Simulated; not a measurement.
## TiSe2: equation of state with SVWN5

Crystal: TiSe2.

```xyz
3
Lattice="3.5360 0.0000 0.0000 -1.7680 3.0623 0.0000 0.0000 0.0000 6.0040" Properties=species:S:1:pos:R:3 pbc="T T T"
Se    1.7680    1.0208    4.4718
Se    0.0000    2.0415    1.5322
Ti    0.0000    0.0000    0.0000
```

| Item | Value |
| --- | --- |
| Program | unnamed code |
| Task | equation of state |
| Functional | SVWN5 |
| Potentials or basis | built-in PAW |
| Cutoff | 420 eV |
| Density cutoff | 1680 eV |
| k mesh | 9 × 9 × 5 |
| Occupations | fermi-dirac, width 0.05 eV |
| Spin | no spin polarisation |

* Equilibrium volume: 20.46 Å³/atom
* Bulk modulus at fixed shape and positions: 95 GPa
* Pressure derivative of the bulk modulus: 4.2

Energy against volume, from the lowest point:
| volume (Å³/atom) | energy (meV/atom) |
| --- | --- |
| 20.371 | 0.00 |
| 20.804 | 1.57 |
| 21.237 | 8.12 |
| 21.671 | 19.15 |
| 22.104 | 34.20 |
| 22.538 | 52.85 |
| 22.971 | 74.71 |

All runs of the series together: 15 s on 2 threads of Arm Neoverse V2, on a shared host.

Caveat: the cell was scaled at fixed shape and fractional positions, which overstates the stiffness of a crystal with free parameters, most of all of layers and chains.
